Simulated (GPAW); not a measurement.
# CeAg (P4/mmm) in GPAW: single point with PBE

Aim: the single point of CeAg with PBE.

All numbers are computed with GPAW 26.7.0; they aren't measurements. Logs are shortened: lines on timing, memory, paths and dates and some standing lists are left out, and cuts for length are marked. The log counts tension as positive stress, the text compression.

### 1 The structure

Symmetry: P4/mmm, No. 123, tetragonal system. Conventional cell: a = 3.739 Å, b = 3.739 Å, c = 3.811 Å, α = 90.00°, β = 90.00°, γ = 90.00°. Ce (site symmetry 4/mmm) is surrounded by 8 Ag at 3.26 Å and 4 Ce at 3.74 Å. Ag (site symmetry 4/mmm) has 8 Ce at 3.26 Å and 4 Ag at 3.74 Å as nearest neighbours.

### 2 Single point, PBE, collinear spin, ferromagnetic start

run.py

```python
from ase import Atoms
from ase.dft.bandgap import bandgap
from ase.io import write
from ase.units import GPa
from gpaw import GPAW, PW

atoms = Atoms(['Ce', 'Ag'],
              cell=[[3.739, 0.0, 0.0],
                    [0.0, 3.739, 0.0],
                    [0.0, 0.0, 3.811]],
              scaled_positions=[[0.5, 0.5, 0.5],
                                [0.0, 0.0, 0.0]],
              pbc=True)
atoms.set_initial_magnetic_moments([2.5, 0.0])

calc = GPAW(mode=PW(800),
            xc='PBE',
            kpts={'size': (7, 7, 7), 'gamma': True},
            occupations={'name': 'fermi-dirac', 'width': 0.05},
            nbands=30,
            convergence={'density': 1e-05, 'energy': 1e-05},
            maxiter=150,
            txt='gpaw.txt')
atoms.calc = calc
energy = atoms.get_potential_energy()
forces = atoms.get_forces()
stress = atoms.get_stress()
calc.write('gs.gpw')
write('result.traj', atoms)
print(f'Energy: {energy:.6f} eV')
print('Forces (eV/A):')
print(forces.round(4))
print('Stress (GPa):', (stress / GPa).round(3))
print('Moments:', calc.get_magnetic_moments().round(3))
print('Fermi level:', round(calc.get_fermi_level(), 4), 'eV')
print(f'Gap: {bandgap(calc)[0]:.4f} eV, direct: {bandgap(calc, direct=True)[0]:.4f} eV')
```

Potentials or basis: GPAW PAW data sets (gpaw-data 1.2.1), pw.

Launch:

```console
$ OMP_NUM_THREADS=1 python run.py
```

gpaw.txt:

```text
__  _  _
 | _ |_)|_||  |
 |__||  | ||/\| - 26.7.0

Input parameters:
  mode=PW(ecut=800.0),
  convergence={'density': 1e-05, 'energy': 1e-05},
  kpts=MonkhorstPack(size=(7, 7, 7), gamma=True),
  maxiter=150,
  nbands=30,
  occupations=Occupations(name='fermi-dirac', width=0.05),
  xc=XC(name='PBE')

Diagonalizing LCAO Hamiltonian
Converting LCAO to pw mode
   .--------.
  /|        |
 * |        |
 | |   Ce   |
 | |        |
 | .--------.
 |/        /
 Ag-------*

Atoms  # Å, Bohr magnetons
|   | symbol |        x |        y |        z |    initial magnetic moments |
|---|--------|----------|----------|----------|-----------------------------|
| 0 |     Ce | 1.869500 | 1.869500 | 1.905500 | ( 0.0000,  0.0000,  2.5000) |
| 1 |     Ag | 0.000000 | 0.000000 | 0.000000 | ( 0.0000,  0.0000,  0.0000) |

Unit cell  # Å
| periodic |        x |        y |        z |  lengths |    angles |
|----------|----------|----------|----------|----------|-----------|
|      yes | 3.739000 | 0.000000 | 0.000000 | 3.739000 | 90.000000 |
|      yes | 0.000000 | 3.739000 | 0.000000 | 3.739000 | 90.000000 |
|      yes | 0.000000 | 0.000000 | 3.811000 | 3.811000 | 90.000000 |

Number of symmetries: 16
Symmetry operations  # r_c * U_cc + t_c -> r_c
|    | kind |            matrix            |
|----|------|------------------------------|
|  0 |  E   |  1, 0, 0,  0, 1, 0,  0, 0, 1 |
|  1 |  σ   |  1, 0, 0,  0, 1, 0,  0, 0,-1 |
|  2 |  σ   |  1, 0, 0,  0,-1, 0,  0, 0, 1 |
|  3 |  C2  |  1, 0, 0,  0,-1, 0,  0, 0,-1 |
|  4 |  σ   |  0, 1, 0,  1, 0, 0,  0, 0, 1 |
|  5 |  C2  |  0, 1, 0,  1, 0, 0,  0, 0,-1 |
|  6 |  C4  |  0, 1, 0, -1, 0, 0,  0, 0, 1 |
|  7 |  S4  |  0, 1, 0, -1, 0, 0,  0, 0,-1 |
|  8 |  C4  |  0,-1, 0,  1, 0, 0,  0, 0, 1 |
|  9 |  S4  |  0,-1, 0,  1, 0, 0,  0, 0,-1 |
| 10 |  σ   |  0,-1, 0, -1, 0, 0,  0, 0, 1 |
| 11 |  C2  |  0,-1, 0, -1, 0, 0,  0, 0,-1 |
| 12 |  σ   | -1, 0, 0,  0, 1, 0,  0, 0, 1 |
| 13 |  C2  | -1, 0, 0,  0, 1, 0,  0, 0,-1 |
| 14 |  C2  | -1, 0, 0,  0,-1, 0,  0, 0, 1 |
| 15 |  i   | -1, 0, 0,  0,-1, 0,  0, 0,-1 |

BZ-sampling:
  Number of BZ points: 343
  Number of IBZ points: 40

  Monkhorst-Pack size: [7, 7, 7]
  Monkhorst-Pack shift: [0, 0, 0]

K-points  # in reciprocal-cell coordinates
|     |                                coordinates |     weight |
|-----|--------------------------------------------|------------|
|   0 | (  0.00000000,   0.00000000,   0.00000000) | 0.00291545 |
|   1 | (  0.00000000,   0.00000000,   0.14285714) | 0.00583090 |
|   2 | (  0.00000000,   0.00000000,   0.28571429) | 0.00583090 |
|   3 | (  0.00000000,   0.00000000,   0.42857143) | 0.00583090 |
|   4 | (  0.14285714,   0.00000000,   0.00000000) | 0.01166181 |
|   5 | (  0.14285714,   0.00000000,   0.14285714) | 0.02332362 |
|   6 | (  0.14285714,   0.00000000,   0.28571429) | 0.02332362 |
|   7 | (  0.14285714,   0.00000000,   0.42857143) | 0.02332362 |
|   8 | (  0.14285714,   0.14285714,   0.00000000) | 0.01166181 |
|   9 | (  0.14285714,   0.14285714,   0.14285714) | 0.02332362 |
| ... |                                            |            |
|  39 | (  0.42857143,   0.42857143,   0.42857143) | 0.02332362 |

Plane wave coefficients: 2761
Cutoff: 800.0 eV

Spin-components: 2 (collinear spins)
Bands:           30
Projectors:      14
Spin-degeneracy: 1
Datatype:        complex128

Parallelization:
  kpt:    1
  domain: 1
  band:   1

Density:
  Valence electrons: 29.0
  Components: 2
  Grid points: [25 25 25]
  Charge: 0.0  # |e|

Potential:
  Grid points: [25 25 25]

species:
  Ce:
    name:    Cerium
    Z:       58.0
    valence: 12
    core:    46
    charge:  0.0  # [|e|]
    compensation charges:
      type: gauss
      rc: 0.35  # [Å]
      lmax: 2
    cutoffs:
      filter: 1.17  # [Å]
      core: 2.14  # [Å]
    projectors
    | kind |    occ | energy [eV] | rcut [Å] |
    |------|--------|-------------|----------|
    |   5s |  2.000 |     -40.589 |    1.164 |
    |   6s |  2.000 |      -3.745 |    1.164 |
    |   5p |  6.000 |     -23.225 |    1.164 |
    |   6p |  0.000 |      -1.348 |    1.164 |
    |   5d |  1.000 |      -3.058 |    1.164 |
    |   4f |  1.000 |      -5.376 |    1.164 |
    |    d |        |      24.153 |    1.164 |
    |    f |        |      21.835 |    1.164 |

    Using partial waves for Ce as LCAO basis

  Ag:
    name:    Silver
    Z:       47.0
    valence: 17
    core:    30
    charge:  0.0  # [|e|]
    compensation charges:
      type: gauss
      rc: 0.40  # [Å]
      lmax: 2
    cutoffs:
      filter: 2.35  # [Å]
      core: 2.19  # [Å]
    projectors
    | kind |    occ | energy [eV] | rcut [Å] |
    |------|--------|-------------|----------|
    |   5s |  1.000 |      -4.401 |    1.286 |
    |   4p |  6.000 |     -58.577 |    1.328 |
    |   5p |  0.000 |      -0.738 |    1.328 |
    |   4d | 10.000 |      -7.446 |    1.180 |
    |    s |        |      22.811 |    1.286 |
    |    d |        |      19.766 |    1.180 |

    Using partial waves for Ag as LCAO basis

Reference energy: -385702.149018  # eV

eigensolver:
  PPCG
  Converge bands: occupied
  niter=2

density mixing:
  MSR1-Mixer
  Pratt-step length: 0.05
  Maximum mixing coefficient: 0.75
  Old densities: 10
  SVD Regularization: 0.005
  Good broyden scale: 1.0
  Trust region scale: 1.0
  Backstep threshold: 4.0
  History deletion threshold: 6.0
  Fourier metric: weight=20.0, sigma=0.015

occupation numbers:
  Fermi-Dirac:
    width: 0.0500  # eV

poisson solver:
  ecut: 6400.0  # eV

xc functional:
  name: PBE with 2 nearest neighbor stencil

convergence criteria:
- Maximum integral of absolute [dens]ity change: 1e-05 electrons / valence electron
- Maximum [total energy] change in last 3 cyles: 1e-05 eV / valence electron
- Maximum integral of absolute [eigenst]ate change: 4e-08 eV^2 / valence electron
maximum number of iterations: 150

SCF iterations
|iter     | |      energy | eigst |  dens |  magmom |
|---------|-|-------------|-------|-------|---------|
|iter:   1| |  -23.831212 | -0.36 |       |  +2.4603|
|iter:   2| |  -13.260878 | -0.55 | -0.13 |  +2.4947|
|iter:   3| |  -11.800134 | -2.59 | -0.79 |  +2.4256|
|iter:   4| |   -9.792673 | -0.78 | -0.83 |  +2.0861|
|iter:   5| |   -8.954653 | -1.66 | -0.75 |  +2.1934|
|iter:   6| |  -12.868019 | -0.96 | -1.07 |  +1.8524|
|iter:   7| |   -8.986581 | -1.56 | -0.53 |  +1.8961|
|iter:   8| |   -8.731491 | -2.21 | -0.99 |  +1.7454|
|iter:   9| |   -8.804970 | -2.91 | -1.78 |  +1.6976|
|iter:  10| |   -8.890172 | -3.43 | -1.33 |  +1.6902|
|iter:  11| |   -8.778899 | -3.57 | -1.22 |  +1.6123|
|iter:  12| |   -9.036379 | -2.10 | -1.41 |  +1.5015|
|iter:  13| |   -8.873606 | -2.08 | -1.03 |  +1.5546|
|iter:  14| |   -8.713838 | -2.85 | -1.25 |  +1.4332|
|iter:  15| |   -8.712894 | -4.23 | -2.05 |  +1.3406|
|iter:  16| |   -8.712800 | -5.21 | -2.45 |  +1.2861|
|iter:  17| |   -8.713361 | -5.12 | -2.44 |  +1.2823|
|iter:  18| |   -8.713999 | -4.76 | -2.65 |  +1.3336|
|iter:  19| |   -8.713999 | -5.76 | -3.12 |  +1.3475|
|iter:  20| |   -8.714063c| -6.67 | -3.26 |  +1.3511|
|iter:  21| |   -8.714127c| -6.53 | -3.55 |  +1.3535|
|iter:  22| |   -8.714124c| -7.26 | -3.95 |  +1.3541|
|iter:  23| |   -8.714122c| -6.99 | -4.19 |  +1.3544|
|iter:  24| |   -8.714126c| -8.22c| -4.62 |  +1.3545|
|iter:  25| |   -8.714125c| -8.40c| -5.00 |  +1.3543|
|iter:  26| |   -8.714125c| -8.83c| -5.39c|  +1.3542|

Converged in 26 steps
Energy contributions relative to reference atoms: (reference = -385702.149018)

Energy contributions:
  Kinetic:          -3.808445
  Coulomb:           3.109481
  Zero:              0.012467
  External:          0.000000
  Xc:               -7.984729
  Entropy:          -0.085798
  Spinorbit:         0.000000
  ----------------------------
  Free energy:      -8.757024
  Extrapolated:     -8.714125

dipole moment: (-11.814301, -11.814301, -12.041803)  # |e|*Ang

Total magnetic moment: (0.000000, 0.000000, 1.354228)

Local magnetic moments
|        x |        y |        z |
|----------|----------|----------|
| 0.000000 | 0.000000 | 0.934385 |  # Ce   0
| 0.000000 | 0.000000 | 0.025833 |  # Ag   1

Fermi level: 9.347
Eigenvalues  # (at kpt = [0.000, 0.000, 0.000])
| band index |      eig [eV] | occ [0-1] |      eig [eV] | occ [0-1] |
|------------|---------------|-----------|---------------|-----------|
|          0 |       -46.537 |     1.000 |       -46.526 |     1.000 |
|        ... |               |           |               |           |
|          6 |        -8.231 |     1.000 |        -7.769 |     1.000 |
|          7 |         3.903 |     1.000 |         4.099 |     1.000 |
|          8 |         4.038 |     1.000 |         4.120 |     1.000 |
|          9 |         4.042 |     1.000 |         4.143 |     1.000 |
|         10 |         4.712 |     1.000 |         4.724 |     1.000 |
|         11 |         4.712 |     1.000 |         4.724 |     1.000 |
|         12 |         4.746 |     1.000 |         4.757 |     1.000 |
|         13 |         9.307 |     0.688 |         9.888 |     0.000 |
|         14 |         9.405 |     0.239 |         9.891 |     0.000 |
|         15 |         9.455 |     0.103 |        10.081 |     0.000 |
|         16 |         9.462 |     0.091 |        10.083 |     0.000 |
|         17 |         9.486 |     0.058 |        10.083 |     0.000 |
|         18 |         9.486 |     0.058 |        10.108 |     0.000 |
|         19 |         9.487 |     0.056 |        10.160 |     0.000 |
|         20 |         9.487 |     0.056 |        10.160 |     0.000 |
|        ... |               |           |               |           |
|         29 |        22.177 |     0.000 |        22.486 |     0.000 |

No gap
No difference between direct/indirect transitions

Forces  # eV/Ang
|        x |        y |       z |
|----------|----------|---------|
|  0.00000 |  0.00000 | 0.00000 |  # Ce   0
| -0.00000 | -0.00000 | 0.00000 |  # Ag   1

Stress tensor  # eV/Ang^3
|        x |        y |        z |
|----------|----------|----------|
| 0.006772 | 0.000000 | 0.000000 |
| 0.000000 | 0.006772 | 0.000000 |
| 0.000000 | 0.000000 | 0.005435 |

# Writing to gs.gpw (mode='')
```

Run time: 3.8 min. Hardware: 1 thread of Arm Neoverse V2, shared host; peak memory 0.32 GiB.

Results:

```
Free energy            : -8.7570 eV
Pressure               : -1.0 GPa
Band gap on the k mesh : none (metal or under the smearing width)
Net moment             : 1.35 μB per cell
Site moments           : Ce +0.93; Ag +0.03 μB
```

Levels at points of the mesh, in eV from the Fermi level:
Spin up:
| k point | band 12 | band 13 | band 14 | band 15 | band 16 | band 17 | band 18 | band 19 |
| --- | --- | --- | --- | --- | --- | --- | --- | --- |
| (0.00, 0.00, 0.00) | -4.63 | -4.60 | -0.04 | 0.06 | 0.11 | 0.12 | 0.14 | 0.14 |
Spin down:
```csv
k point,band 11,band 12,band 13,band 14,band 15,band 16,band 17,band 18
"(0.00, 0.00, 0.00)",-4.62,-4.62,-4.59,0.54,0.54,0.73,0.74,0.74
```

Caveat: one-centre terms of the f shell are cut off; the magnetic or orbital state may not be the lowest; spin-orbit coupling is left out, which moves the levels of the heavy elements; without U or exact exchange the f levels are misplaced, which can close gaps and shift moments and volumes. The state reached can hang on the start; a lower one may exist.
